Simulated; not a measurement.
**A run on Al2O3 that went wrong**

Intended: Al2O3, PBE, plane waves and PAW. The input:

```yaml
crystal:
  lattice:
    - [1.500843248, 0.8665122532, 5.76671378]
    - [-1.500843248, 0.8665122532, 5.76671378]
    - [0.0, -1.7330245065, 5.76671378]
  atoms:
    - { symbol: Al, position: [0.80706128, 0.80706128, 0.80706128] }
    - { symbol: Al, position: [0.30673961, 0.30673961, 0.30673961] }
    - { symbol: O, position: [0.97182741, 0.97182741, 0.97182741] }
    - { symbol: O, position: [0.41787587, 0.41787587, 0.41787587] }
    - { symbol: O, position: [0.19349481, 0.19349481, 0.19349481] }
basis:
  ecutwfc: 420
kpoints:
  mp_grid: { grid: [12, 12, 12] }
hamiltonian:
  xc: pbe
scf:
  occupations: { method: gaussian, width: 0.02 }
  max_iter: 12
  convergence: { dr2_threshold: "1e-19 eV" }
output:
  forces: true
  stress: true
  eigenvalues: true
```

Command:

```bash
dft run input.yaml --threads 1 --pin off --max-ram 2560MiB --backend cpu --events-out ev --progress --plain --runs-dir out
```

The program printed (HF is the Harris–Foulkes energy, dr2 the density residual in eV):

```text
basis.fft_grid_basis auto: the FFT boxes are laid along the combinations [[1, 0, -1], [0, 1, -1], [0, 0, 1]] of the cell's own vectors, 3.002, 3.002 and 6.021 Å long. The dense box has 24×24×45 points. Along the cell's own vectors, as sized, it would have 45×45×45, 3.52 times as many. Of the 6 symmetry operations that the crystal satisfies within crystal.symmetry.tolerance (time reversal apart …
Pseudopotential: Al, paw, valence charge 3, recommended cutoff 420 eV (normal)
Pseudopotential: O, paw, valence charge 6, recommended cutoff 420 eV (normal)
Crystal: 5 atoms, lattice volume = 44.998 Å³
Basis set: ecut = 420 eV, 841 PW (Γ), FFT grids on a1−a3, a2−a3, a3, exchange–correlation on 48×48×90 points (8 copies of the dense FFT grid, shifted against one another)
Bands: 17, of which v1, the nominal top of the filled ones, is band 12 counted from 1 (11 counted from 0)
Symmetry: 6 space group operations
Space group: R3m (ITA 160), of the structure as read, at distance tolerance 3.6e-5 Å
k-points: 189 of 1728 (time reversal used)
Initial density: superposition of atomic densities, corrected by the library's trained network
SCF iter   1: HF=-2784.313693 eV  Δρ=2.55e-3  dr2=4.12e-3
SCF iter   2: HF=-2784.313348 eV  Δρ=9.55e-4  dr2=3.26e-4
SCF iter   3: HF=-2784.313528 eV  Δρ=3.58e-4  dr2=2.85e-5
automatic band count: iteration 3 solves 16 bands in place of 17: the levels show a gap, and the empty bands left out lie too high to hold charge; the band table lists the bands solved (type scf.n_extra_bands for more)
SCF iter   4: HF=-2784.313547 eV  Δρ=6.62e-5  dr2=8.33e-7
   ...
SCF iter  10: HF=-2784.313548 eV  Δρ=4.49e-9  dr2=3.84e-15
SCF iter  11: HF=-2784.313548 eV  Δρ=8.34e-10  dr2=2.19e-16
SCF iter  12: HF=-2784.313548 eV  Δρ=1.64e-10  dr2=5.43e-18
automatic band count: iteration 12 solves 17 bands in place of 16: the SCF can't look for a level among the bands left out, or has no iteration left to take one in, so it keeps every band
Error: did not converge after 12 iterations: dr2 = 5.43e-18 (threshold 1.00e-19), under the density mixer `msr1`, which `scf.mixing.algorithm: auto` chose by the deck's other keys (type `scf.mixing.algorithm: msr1` to keep it); raise `scf.max_iter`, which need not help a stalled SCF …
```

**Question.** Which fault does the input hold?
A. A functional's name that the program doesn't know
B. A relaxation cut at too few steps
C. An atom listed twice
D. A cutoff far under the potentials' need
E. An SCF threshold too tight for the iterations allowed

**Answer.** E. The residual can't fall so far within the iterations allowed. The cure is the default threshold.

The change to the input:

```diff
 scf:
-  max_iter: 12
-  convergence: { dr2_threshold: "1e-19 eV" }
```

With the mended input the run converges and gives a gap on the mesh of 4.30 eV, a largest force of 0.078 eV/Å.

Time of the mended run: 15 s on 1 thread of Intel(R) Xeon(R) Processor @ 2.70GHz (shared host), peak memory 0.46 GiB.

This form isn't the usual stable structure of the compound.